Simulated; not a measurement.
# What a change of settings does to a run on InSe

The cell is COD entry 1534648, which may be a prediction rather than a measurement; nothing was relaxed.

First run: DFT, PBE, all-electron LAPW, scalar-relativistic.

Command: `dft run input.yaml --threads 1 --pin off --max-ram 4096MiB --backend cpu --events-out ev --progress --plain --runs-dir out` The run took 110 s on 1 thread of Intel(R) Xeon(R) Processor @ 2.70GHz, with other jobs on the host, peak memory 0.62 GiB.

```yaml
crystal:
  lattice:
    - [1.9999996503, 1.1547003365, 8.31667]
    - [-1.9999996503, 1.1547003365, 8.31667]
    - [0.0, -2.309400673, 8.31667]
  atoms:
    - { symbol: In, position: [0.0, 0.0, 0.0] }
    - { symbol: In, position: [0.1122, 0.1122, 0.1122] }
    - { symbol: Se, position: [0.6155, 0.6155, 0.6155] }
    - { symbol: Se, position: [0.83, 0.83, 0.83] }
kpoints:
  mp_grid: { grid: [7, 7, 7] }
scf:
  occupations: { method: fermi_dirac, width: 0.15 }
hamiltonian:
  xc: pbe
  pseudopotentials: { kind: all_electron, lapw: { basis_error: 0.001 } }
output:
  forces: true
  stress: true
  eigenvalues: true
```

Result: converged; pressure 2.92 GPa; largest force 0.214 eV/Å; gap on the k mesh 0.75 eV (the mesh can miss the band edges); 10 SCF iterations.

Spin–orbit coupling is left out, though it moves levels of the heavy atoms by tenths of an eV or more.

The input is then changed:

```diff
@@ -14,5 +14,5 @@
   occupations: { method: fermi_dirac, width: 0.15 }
 hamiltonian:
-  xc: pbe
+  xc: r2scan
   pseudopotentials: { kind: all_electron, lapw: { basis_error: 0.001 } }
 output:
@@ -20,3 +20,4 @@
   stress: true
   eigenvalues: true
+accuracy: high
```

**Question.** Predict the outcome of the changed run.

**Answer.** It converged; pressure 1.26 GPa; largest force 0.086 eV/Å; gap on the k mesh 1.08 eV (the mesh can miss the band edges); 10 SCF iterations.
